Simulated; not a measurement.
Varying the input for Mg

The reference input for the program (plane-wave DFT with PAW):

```yaml
crystal:
  lattice:
    - [3.0502998005, 0.0, 0.0]
    - [-1.5251499003, 2.6416371164, 0.0]
    - [0.0, 0.0, 3.04483757]
  atoms:
    - { symbol: Mg, position: [0.0, 0.0, 0.0] }
basis:
  ecutwfc: 420
kpoints:
  mp_grid: { grid: [9, 9, 8] }
hamiltonian:
  xc: pbe
scf:
  occupations: { method: gaussian, width: 0.1 }
output:
  forces: true
  stress: true
  eigenvalues: true
```

Command:

```bash
dft run input.yaml --threads 1 --pin off --max-ram 1331MiB --backend cpu --events-out ev --progress --plain --runs-dir out
```

The run converges in 6 SCF iterations on 60 irreducible k-points: pressure 1.27 GPa, no gap.

These settings were drawn at random to show what each does; none of the numbers is a converged property of the crystal. Each trial's input is given as a difference from the reference's; energies are extrapolated to zero smearing where there is one, and pressure is positive in compression. Charged cells sit in a uniform background, and their pressures hang on that convention.

Trial 1:

```diff
-basis:
-  ecutwfc: 420
+basis: {}
 kpoints:
+  band_path: { path: [[0, 0, 0], [0.5, 0, 0], [0.5, 0.5, 0.5]], npoints: 4 }
 scf:
-  occupations: { method: gaussian, width: 0.1 }
+  occupations: { method: tetrahedron_uncorrected }
+  mixing: { preconditioner: none, globalisation: backtrack, q_tf: 0.36 }
+  initial_density: { chi_scale: 0, normalization: atom }
+  max_iter: 76
```

The program refuses the input:

```text
Error: inconsistent input (scf.mixing.q_tf, scf.mixing.preconditioner): is only consumed by preconditioner: auto | kerker | kerker_dos | resta | local_kerker
```

Next try, with these keys changed back:

```diff
 scf:
-  mixing: { preconditioner: none, globalisation: backtrack, q_tf: 0.36 }
-  initial_density: { chi_scale: 0, normalization: atom }
```

The run converges in 6 SCF iterations on 60 irreducible k-points: energy 141 meV per atom above the reference, pressure 1.82 GPa, no gap. It warns that the printed bands weren't solved further after the SCF.

Trial 2:

```diff
 basis:
-  ecutwfc: 420
+  ecutwfc: "10 Ha"
+  ecutrho_ratio: 12
 kpoints:
-  mp_grid: { grid: [9, 9, 8] }
+  mp_grid: { grid: [6, 6, 4] }
 hamiltonian:
+  dispersion: d4
 scf:
+  max_iter: 300
 output:
-  forces: true
-  stress: true
+  forces: false
+  stress: false
+magnetization:
+  spin_polarized: true
```

The run converges in 7 SCF iterations on 21 irreducible k-points: no gap, cell moment 0.00 μB. It warns that the cutoff lies under the recommended one, 420 eV for these potentials; that no starting moments were given; that the state wasn't tested for a lower one.

Trial 3:

```diff
 scf:
-  occupations: { method: gaussian, width: 0.1 }
+  occupations: { method: gaussian, width: 0.076 }
 output:
+  efg: {}
+magnetization:
+  spin_polarized: true
```

The run converges in 7 SCF iterations on 60 irreducible k-points: energy 0.25 meV per atom above the reference, pressure 1.27 GPa, no gap, cell moment 0.00 μB. It warns that no starting moments were given; that the state wasn't tested for a lower one.

Trial 4 (the one atom moved, which only shifts the crystal as a whole):

```diff
 crystal:
   atoms:
-    - { symbol: Mg, position: [0.0, 0.0, 0.0] }
+    - { symbol: Mg, position: [0.0136053361, 0.0200125384, -0.0009335405] }
 scf:
-  occupations: { method: gaussian, width: 0.1 }
+  occupations: { method: cold, width: "0.01 Ry" }
```

The run converges in 5 SCF iterations on 60 irreducible k-points: energy 0.08 meV per atom below the reference, pressure 1.24 GPa, no gap.

Trial 5:

```diff
 kpoints:
-  mp_grid: { grid: [9, 9, 8] }
+  mp_grid: { grid: [10, 7, 6] }
 scf:
-  occupations: { method: gaussian, width: 0.1 }
+  occupations: { method: cold, width: 0.038 }
```

The run converges in 6 SCF iterations on 144 irreducible k-points: energy 4.92 meV per atom below the reference, pressure 1.41 GPa, no gap. It warns that the mesh lowers the symmetry.

Trial 6:

```diff
 hamiltonian:
+  dispersion: d3bj
 scf:
-  occupations: { method: gaussian, width: 0.1 }
+  occupations: { method: fixed }
+  eigensolver: { kind: davidson, full_accuracy: true }
+  max_iter: 73
```

The run converges in 6 SCF iterations on 60 irreducible k-points: pressure 1.78 GPa, no gap. It warns that bands overlap at the filling; that the bands looked metallic on the way.

Trial 7 (strained):

```diff
 crystal:
   lattice:
-    - [3.0502998005, 0.0, 0.0]
-    - [-1.5251499003, 2.6416371164, 0.0]
-    - [0.0, 0.0, 3.04483757]
+    - [2.7761584713, -0.2023297806, -0.1446263196]
+    - [-1.5633019656, 2.8895884504, 0.249436992]
+    - [-0.1443673344, 0.2041587376, 3.2125211721]
-basis:
-  ecutwfc: 420
+basis: {}
 scf:
-  occupations: { method: gaussian, width: 0.1 }
+  occupations: { method: fermi_dirac, width: 0.0021 }
```

The run converges in 6 SCF iterations on 325 irreducible k-points: energy 84.8 meV per atom above the reference, pressure 2.59 GPa, no gap.

Trial 8:

```diff
 basis:
-  ecutwfc: 420
+  precision: f64
 kpoints:
-  mp_grid: { grid: [9, 9, 8] }
+  mp_grid: { grid: [3, 3, 1], shift: [0.46, 0.53, 0.18] }
 hamiltonian:
-  xc: pbe
+  xc: pbesol
+  dispersion: d4
 scf:
-  occupations: { method: gaussian, width: 0.1 }
+  occupations: { method: cold, width: 0.031 }
+  convergence: { dr2_threshold: "1e-9 eV" }
 output:
+  populations: true
```

The run converges in 6 SCF iterations on 9 irreducible k-points: pressure -5.52 GPa, gap on the sampled k-points 0.64 eV (the reference is a metal, so it comes from the sampling or the changed settings). It warns that the SCF threshold is loose for the stress; that the mesh lowers the symmetry.

Trial 9:

```diff
+total_charge: 0.25
 kpoints:
-  mp_grid: { grid: [9, 9, 8] }
+  mp_grid: { grid: [3, 3, 2], shift: [0, 0, 0.5] }
 hamiltonian:
-  xc: pbe
+  xc: rpbe
+  pseudopotentials: { kind: nc, source: vasp }
 scf:
+  eigensolver: { kind: davidson, full_accuracy: true }
+  convergence: { dr2_threshold: "1e-3 eV" }
+  max_iter: 64
 output:
+  dos: { method: smearing }
```

The program refuses the input:

```text
Error: YAML parse error: error: line 15 column 41: unknown variant `vasp`, expected one of jth, dft, spms
```

Next try, with these keys changed back:

```diff
 hamiltonian:
-  pseudopotentials: { kind: nc, source: vasp }
```

The run converges in 6 SCF iterations on 3 irreducible k-points: pressure 4.09 GPa (with the neutralising background of the charged cell), no gap. It warns that the SCF threshold is loose for the forces; that the SCF threshold is loose for the stress.

Trial 10:

```diff
 scf:
-  occupations: { method: gaussian, width: 0.1 }
+  occupations: { method: methfessel_paxton, width: 0.017 }
```

The run converges in 5 SCF iterations on 60 irreducible k-points: energy 0.64 meV per atom above the reference, pressure 1.27 GPa, no gap.

Wall-clock times, where recorded: RPBE single point, 0.99 s; PBEsol+D4 single point, 1.2 s; PBE+D4 single point, 1.2 s; PBE single point (7 runs), 1.8 to 7 s each; PBE+D3(BJ) single point, 2.9 s. They ran on one thread (processor not recorded). The times give a sense of scale, and aren't a controlled comparison. The program was a development build.
